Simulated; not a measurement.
**Al5HO8: do the settings matter for the field gradients?**

This input was run with an electronic-structure code:

```yaml
crystal:
  lattice:
    - [5.6153273728, 0.0, 0.0]
    - [-2.8076636864, 4.8630161554, 0.0]
    - [0.0, 0.0, 8.8241]
  atoms:
    - { symbol: Al, position: [0.3314962286, 0.1657481143, 0.1420502164] }
    - { symbol: Al, position: [0.6685037714, 0.8342518857, 0.6420502164] }
    - { symbol: Al, position: [0.8342518857, 0.1657481143, 0.1420502164] }
    - { symbol: Al, position: [0.1657481143, 0.8342518857, 0.6420502164] }
    - { symbol: Al, position: [0.3333333333, 0.6666666667, 0.3484220474] }
    - { symbol: Al, position: [0.6666666667, 0.3333333333, 0.8484220474] }
    - { symbol: Al, position: [0.6666666667, 0.3333333333, 0.4605563698] }
    - { symbol: Al, position: [0.3333333333, 0.6666666667, 0.9605563698] }
    - { symbol: Al, position: [0.8342518857, 0.6685037714, 0.1420502164] }
    - { symbol: Al, position: [0.1657481143, 0.3314962286, 0.6420502164] }
    - { symbol: H, position: [0.0, 0.0, 0.9105991218] }
    - { symbol: H, position: [0.0, 0.0, 0.4105991218] }
    - { symbol: O, position: [0.1658135068, 0.8341864932, 0.2449903127] }
    - { symbol: O, position: [0.8341864932, 0.1658135068, 0.7449903127] }
    - { symbol: O, position: [0.6683729864, 0.8341864932, 0.2449903127] }
    - { symbol: O, position: [0.3316270136, 0.1658135068, 0.7449903127] }
    - { symbol: O, position: [0.0290731946, 0.5145365973, 0.5064511205] }
    - { symbol: O, position: [0.9709268054, 0.4854634027, 0.0064511205] }
    - { symbol: O, position: [0.4854634027, 0.5145365973, 0.5064511205] }
    - { symbol: O, position: [0.5145365973, 0.4854634027, 0.0064511205] }
    - { symbol: O, position: [0.0, 0.0, 0.5225936397] }
    - { symbol: O, position: [0.0, 0.0, 0.0225936397] }
    - { symbol: O, position: [0.6666666667, 0.3333333333, 0.2534338721] }
    - { symbol: O, position: [0.3333333333, 0.6666666667, 0.7534338721] }
    - { symbol: O, position: [0.1658135068, 0.3316270136, 0.2449903127] }
    - { symbol: O, position: [0.8341864932, 0.6683729864, 0.7449903127] }
    - { symbol: O, position: [0.5145365973, 0.0290731946, 0.0064511205] }
    - { symbol: O, position: [0.4854634027, 0.9709268054, 0.5064511205] }
kpoints:
  mp_grid: { grid: [4, 4, 2] }
scf:
  occupations: { method: fermi_dirac, width: 0.02 }
hamiltonian:
  xc: pbe
  pseudopotentials: { kind: paw }
output:
  forces: true
  stress: true
  populations: true
  efg:
    quadrupole_moments_barn: { Al: 0.1466, H: 0.00285783, O: -0.02558 }
    contact_densities: true
basis:
  ecutrho_ratio: 4
  ecutwfc: "36.7 Ry"
```

```sh
dft run input.yaml --threads 1 --pin off --max-ram 3072MiB --backend cpu --events-out ev --progress --plain --runs-dir out
```

It converged. Of its output the block on the nuclei alone is shown, without the SCF iterations, energies, forces and stress (one atom of each set):

```
--- PAW observables at the nuclei: V_zz in 10²¹ V/m², potentials from the cell's mean, atoms counted from 1 ---
  atom   1  Al V_zz =    +1.370809   η = 0.7294   by run symmetry: allowed   C_q = +4.8592 MHz
            electrostatic potential = -1230.377835 V   contact ρ = 10078.515128 e/Å³
  atom   5  Al V_zz =    +0.580404   η = 0.0000   by run symmetry: allowed   C_q = +2.0574 MHz
            electrostatic potential = -1230.208526 V   contact ρ = 10078.123358 e/Å³
  atom   7  Al V_zz =    +1.886765   η = 0.0000   by run symmetry: allowed   C_q = +6.6882 MHz
            electrostatic potential = -1229.940591 V   contact ρ = 10080.037056 e/Å³
  atom  11  H  V_zz =    +3.382324   η = 0.0000   by run symmetry: allowed   C_q = +0.2337 MHz
            electrostatic potential = -40.890926 V   contact ρ = 2.757319 e/Å³
  atom  13  O  V_zz =    -4.812423   η = 0.5262   by run symmetry: allowed   C_q = +2.9766 MHz
            electrostatic potential = -624.944282 V   contact ρ = 2154.426633 e/Å³
  atom  17  O  V_zz =    +3.092926   η = 0.0275   by run symmetry: allowed   C_q = -1.9130 MHz
            electrostatic potential = -623.998789 V   contact ρ = 2154.687804 e/Å³
  atom  21  O  V_zz =   +10.266742   η = 0.0000   by run symmetry: allowed   C_q = -6.3502 MHz
            electrostatic potential = -623.054958 V   contact ρ = 2153.568655 e/Å³
  atom  23  O  V_zz =    +2.590723   η = 0.0000   by run symmetry: allowed   C_q = -1.6024 MHz
            electrostatic potential = -623.491796 V   contact ρ = 2154.161108 e/Å³
```

(1) Can these gradients be trusted, and how do they compare with a run on standard settings?

Answers

(1) They agree with the standard run. Against the standard input the change is `basis.ecutrho_ratio`: not typed → 4; `basis.ecutwfc`: not typed → 36.7 Ry. A site carries the number of its first atom; V_zz in 10²¹ V/m².

```tsv
site	atom	V_zz standard	η standard	V_zz here	η here
Al1	1	1.37	0.73	1.37	0.73
Al5	5	0.58	0.00	0.58	0.00
Al7	7	1.88	0.00	1.89	0.00
H	11	3.41	0.00	3.38	0.00
O13	13	-4.80	0.53	-4.81	0.53
O17	17	3.09	0.03	3.09	0.03
O21	21	10.26	0.00	10.27	0.00
O23	23	2.59	0.00	2.59	0.00
```

No V_zz moves by more than 0.03. In per cent, |V_zz| changes by -1 to 0 on Al, -1 on H, 0 on O (all sites that start above 0.5).

Run times: of two timed runs behind this (inputs of 28 atoms), the shorter took 30 s of wall time and the longer 50 s, on one thread of Arm Neoverse V1. The hosts were shared, so the times are rough. The program was a development build.
